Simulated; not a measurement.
An input for a plane-wave PAW code:

```yaml
crystal:
  lattice:
    - [4.080839333, 0.0, 0.0]
    - [0.0, 4.080839333, 0.0]
    - [0.0, 0.0, 7.7057865804]
  atoms:
    - { symbol: Gd, position: [0.5, 0.0, 0.651], spin: 7.0 }
    - { symbol: Gd, position: [0.0, 0.5, 0.349], spin: 7.0 }
    - { symbol: Ti, position: [0.0, 0.0, 0.0] }
    - { symbol: Ti, position: [0.5, 0.5, 0.0] }
    - { symbol: Si, position: [0.5, 0.0, 0.244] }
    - { symbol: Si, position: [0.0, 0.5, 0.756] }
basis:
  ecutwfc: 420
  ecutrho_ratio: 4
kpoints:
  mp_grid: { grid: [8, 8, 4] }
hamiltonian:
  xc: pbesol
scf:
  occupations: { method: gaussian, width: 0.05 }
output:
  forces: true
  stress: true
  eigenvalues: true
  populations: true
magnetization:
  spin_polarized: true
relax:
  f_tol: 0.01
  max_steps: 60
  cell: { stress_tol: 0.04 }
```

Launched as:
```sh
dft run input.yaml --threads 4 --pin off --max-ram 8192MiB --backend cpu --events-out ev --progress --plain --runs-dir out
```

The chain of runs began from a cell as deposited in COD, expanded in volume.

Q: Predict the main results.

A: Final volume 20.17 Å³/atom, energy lowered by 34.1 meV/atom, pressure 0.0 GPa, gap on the mesh zero (metallic), site spin moments Gd 7.13; Ti -0.31 μB (PBEsol, scalar-relativistic).

Q: About how long does the run take on 4 threads of Intel(R) Xeon(R) Platinum 8259CL CPU @ 2.50GHz (Skylake/Cascade Lake), on a shared host, and how much memory does it need?

A: About 2.1 min, with a peak of 1 GiB.

Output, machine lines left out:

```
Gd: projections on atomic orbitals take those of the free atom [Kr 4d10] 4f7 5s2 5p6 5d1 6s2, of charge +0.00 (hamiltonian.pseudopotentials.projection_atoms); the dataset's partial waves leave at most 2.5e-4 of an orbital's norm unspanned inside its sphere
Pseudopotentials: kind: paw
Pseudopotential: Gd, paw, valence charge 18, recommended cutoff 420 eV (normal), Gd.paw
Pseudopotential: Ti, paw, valence charge 12, recommended cutoff 420 eV (normal), Ti.paw
Pseudopotential: Si, paw, valence charge 4, recommended cutoff 420 eV (normal), Si.paw
Crystal: 6 atoms, lattice volume = 128.326 Å³
Basis set: ecut = 420 eV, 2497 PW (Γ), exchange–correlation on 60×60×108 points (8 copies of the dense FFT grid, shifted against one another)
Bands: 50, of which v1, the nominal top of the filled ones, is band 34 counted from 1 (33 counted from 0)
Symmetry: 16 space group operations
Space group: P4/nmm (ITA 129), of the structure as read, at distance tolerance 5.0e-5 Å
Magnetic group: BNS 129.411 (UNI 1071), of the structure as read, at distance tolerance 5.0e-5 Å
k-points: 45 of 256
Initial density: superposition of atomic densities (chi_scale 0.1, normalization cell)
Starting moments: Σ|m| = 14 μB on 2 of 6 sites
Initial wavefunctions: pseudopotential atomic-orbital guess
Functional: x = pbesol(κ = 0.804, μ = 0.12346), c = pbesol(β = 0.046)
```

SCF trace (energy estimate counted from the last row; the run made several SCF loops, for ionic steps, more bands or searches for a lower state, numbered loop.iteration):
| iteration | ΔE (eV) | density residual (eV) | M (μB) |
| --- | --- | --- | --- |
| 1.1 | -0.207 | 9.41e0 | 14.001 |
| 1.2 | -0.066 | 6.29e0 | 14.048 |
| 1.3 | 0.138 | 1.16e0 | 14.355 |
| 1.4 | 0.261 | 6.40e-2 | 14.353 |
| 1.5 | 0.245 | 4.11e-2 | 14.298 |
| 1.6 | 0.224 | 5.31e-2 | 14.102 |
| 1.7 | 0.205 | 5.31e-3 | 13.837 |
| 1.8 | 0.204 | 1.21e-3 | 13.809 |
| 1.9 | 0.203 | 1.04e-3 | 13.799 |
| 1.10 | 0.204 | 6.52e-5 | 13.797 |
| 1.11 | 0.204 | 2.11e-5 | 13.797 |
| 1.12 | 0.204 | 5.68e-6 | 13.798 |
| 1.13 | -0.271 | 1.25e-3 | 15.904 |
| … | … | … | … |
| 7.6 | 0.000 | 4.21e-9 | 14.294 |
| 7.7 | 0.000 | 6.70e-11 | 14.294 |
| 7.8 | 0.000 | 1.29e-11 | 14.294 |
| 7.9 | 0.000 | 1.81e-11 | 14.294 |

```
SCF converged after 9 iterations
Magnetization: 14.2943 μB (41.1471 up, 26.8529 down)
Absolute magnetization: 15.9880 μB (∫|ρ↑−ρ↓|, with the PAW one-centre terms)
Per-site moments (μB) at R_I (Å): [(7.13053, 1.22429), (7.13053, 1.22429), (-0.31299, 1.09605), (-0.31299, 1.09605), (-0.02455, 1.09605), (-0.02455, 1.09605)]
Free energy (F): -24650.856112 eV
E sigma→0 (E₀):  -24650.853035 eV
Entropy (-TS):   -0.006155 eV (-1.026 meV/atom)
Fermi energy:    12.549386 eV
--- Per-component energies (eV) ---
  E_band       = -300.422142
  E_kinetic    = 1440.483238
  E_local      = -6077.377889  (includes V_loc(G=0)·N_el)
  E_nonlocal   = 651.274205
  E_hartree    = 2544.379245
  E_xc         = -770.868896
  E_vxc        = -847.760253  (∫ρ·V_xc dr)
  E_paw        = -15735.362670  (= ΣΔE_a)
  E_vpaw       = -555.800033  (= ΣTr[D̂ρ^β])
  E_aug_tail   = 0.000243  (compensation charges beyond the density's cutoff)
  E_ewald      = -6705.041665
  E_core_change = 1.664232  (= ΣΔE_core)
  E_smearing   = -0.006155  (= −TS)
--- Forces (eV/Å), atoms counted from 1 ---
  atom   1  Gd     0.00000000     0.00000000    -0.00113639
  atom   2  Gd     0.00000000     0.00000000     0.00113639
  atom   3  Ti     0.00000000     0.00000000     0.00000000
  atom   4  Ti     0.00000000     0.00000000     0.00000000
  atom   5  Si     0.00000000     0.00000000     0.00128795
  atom   6  Si     0.00000000     0.00000000    -0.00128795
--- Stress (GPa, compression-positive) ---
        0.000403       0.000000       0.000000
        0.000000       0.000403       0.000000
        0.000000       0.000000      -0.003366
  P = ⅓ Tr σ = -0.0009 GPa (-0.009 kbar)
--- Relaxed structure (6 steps of the walk, 6 accepted, 1 SCFs on fresh bases) ---
  F+E_penalty+E_count = -24650.85611193 eV   max|allowed force component| = 1.288e-3 eV/Å   (the final SCF, on the basis selected at the relaxed cell)
  cell:  # Å, volume = 120.9932 Å³
    - [4.00542, 0.00000, 0.00000]
    - [0.00000, 4.00542, 0.00000]
    - [0.00000, 0.00000, 7.54161]
  atoms:
    - { symbol: Gd, position: [0.5, 0.00000, 0.65081] }
    - { symbol: Gd, position: [0.00000, 0.5, 0.34919] }
    - { symbol: Ti, position: [0.00000, 0.00000, 0.00000] }
    - { symbol: Ti, position: [0.5, 0.5, 0.00000] }
    - { symbol: Si, position: [0.5, 0.00000, 0.23154] }
    - { symbol: Si, position: [0.00000, 0.5, 0.76846] }
--- Löwdin populations: 6 sites ---
  site symbol       q [e]    m [muB]
     0     Gd     17.8712     7.5575
     1     Gd     17.8712     7.5575
     2     Ti     11.4697    -0.4034
     3     Ti     11.4697    -0.4034
     4     Si      4.4938    -0.0210
     5     Si      4.4938    -0.0210
```

Without a U the 4f levels of Gd lie too near the Fermi level, so their share of the states there, and what hangs on it, is overstated. No spin–orbit coupling, a notable omission for heavy elements. Site moments are of spin, integrated over atomic spheres. No antiparallel order was tried.
